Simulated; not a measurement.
# LiZn: properties at the relaxed cell

The task here is to estimate one member of a computed series from the others.

Method: DFT PBEsol, scalar-relativistic, plane waves, PAW.

1 further run of the same task is left out (set aside as unsound or not needed).

## The starting structure

It takes space group Fd-3m (No. 227, cubic). The conventional cell has a = 6.055 Å, b = 6.055 Å, c = 6.055 Å, α = 90.00°, β = 90.00°, γ = 90.00°. Around Li (site symmetry -43m) lie 4 Li at 2.62 Å and 4 Zn at 2.62 Å. Zn (site symmetry -43m) has 4 Li at 2.62 Å and 4 Zn at 2.62 Å in its first shell of neighbours.

Coordinates:

```cif
data_structure
_symmetry_space_group_name_H-M 'P 1'
_symmetry_Int_Tables_number 1
_cell_length_a 4.2815
_cell_length_b 4.2815
_cell_length_c 4.2815
_cell_angle_alpha 60.000
_cell_angle_beta 60.000
_cell_angle_gamma 60.000
_cell_volume 55.50
loop_
_atom_site_label
_atom_site_type_symbol
_atom_site_fract_x
_atom_site_fract_y
_atom_site_fract_z
_atom_site_occupancy
Li1 Li 0.50000 0.50000 0.50000 1
Li2 Li 0.75000 0.75000 0.75000 1
Zn1 Zn 0.00000 0.00000 0.00000 1
Zn2 Zn 0.25000 0.25000 0.25000 1
```

This cell was relaxed beforehand with the same method: volume 13.87 Å³/atom, gap on the mesh none (metal).

Set-up of the first run:

Input file input.yaml:

```yaml
crystal:
  lattice:
    - [0.0, 3.0274540443, 3.0274540443]
    - [3.0274540443, 0.0, 3.0274540443]
    - [3.0274540443, 3.0274540443, 0.0]
  atoms:
    - { symbol: Li, position: [0.5, 0.5, 0.5] }
    - { symbol: Li, position: [0.75, 0.75, 0.75] }
    - { symbol: Zn, position: [0.0, 0.0, 0.0] }
    - { symbol: Zn, position: [0.25, 0.25, 0.25] }
basis:
  ecutwfc: 420
kpoints:
  mp_grid: { grid: [12, 12, 12] }
  band_path:
    path:
      - [[0.0, 0.0, 0.0], [0.5, 0.0, 0.5], [0.625, 0.25, 0.625]]
      - [[0.375, 0.375, 0.75], [0.0, 0.0, 0.0], [0.5, 0.5, 0.5], [0.5, 0.25, 0.75], [0.5, 0.0, 0.5]]
    npoints: 14
hamiltonian:
  xc: pbesol
scf:
  occupations: { method: gaussian, width: 0.1 }
  n_extra_bands: 10
output:
  forces: true
  stress: true
  eigenvalues: true
  populations: true
  dos: { projected: true, de: 0.02, nscf_kmesh: { grid: [18, 18, 18] } }
  bader: true
  write_density: true
  write_potential: true
  elf: true
  volumetric_format: npy
```

Run with:

```console
$ dft run input.yaml --threads 1 --pin off --max-ram 2560MiB --backend cpu --events-out ev --progress --plain --runs-dir out
```

Among the steps run: Bands, states and charges; The cell as listed, for comparison; The cell scaled to 0.97 of its volume; The cell scaled to 1.03 of its volume; The cell scaled to 0.94 of its volume; The cell scaled to 1.06 of its volume; The cell scaled to 0.91 of its volume; The cell scaled to 1.10 of its volume; The cell scaled to 0.88 of its volume.

One table of the session follows, with a row left open; its other results are not shown here.

It belongs to the step «Equation of state». 

```
volume (Å³/atom)  energy above the lowest point (meV/atom)  pressure (GPa)
          12.209                                      37.6            8.12
          12.625                                      19.9            5.57
          13.042                                         ?               ?
          13.458                                       1.9            1.55
          13.874                                       0.0           -0.01
          14.290                                       1.8           -1.33
          14.706                                       6.8           -2.45
          15.261                                      17.5           -3.69
```

**Question.** Estimate the row for volume (Å³/atom) = 13.042.

Worked estimate for «energy above the lowest point (meV/atom)». A straight line through the neighbours (12.625, 19.9) and (13.458, 1.9) gives 19.9 + (1.9 − 19.9) × (13.042 − 12.625) / (13.458 − 12.625) = 10.9; a parabola fitted to 4 rows on both sides gives 8.3.

As computed: energy above the lowest point (meV/atom): 8.3; pressure (GPa): 3.39. In «energy above the lowest point (meV/atom)» the line misses by +2.6 and the parabola by 0.0.

Wall-clock times with 4 atoms in the input, where recorded: PBEsol single point (9 runs), 1.2 to 51 s each; PBEsol cell relaxation, 33 s. They ran on one thread of AMD EPYC 9R45 (Zen 5) or Arm Neoverse V1. Each time covers all that its run computed. The hosts were shared with other jobs. The program was a development build.
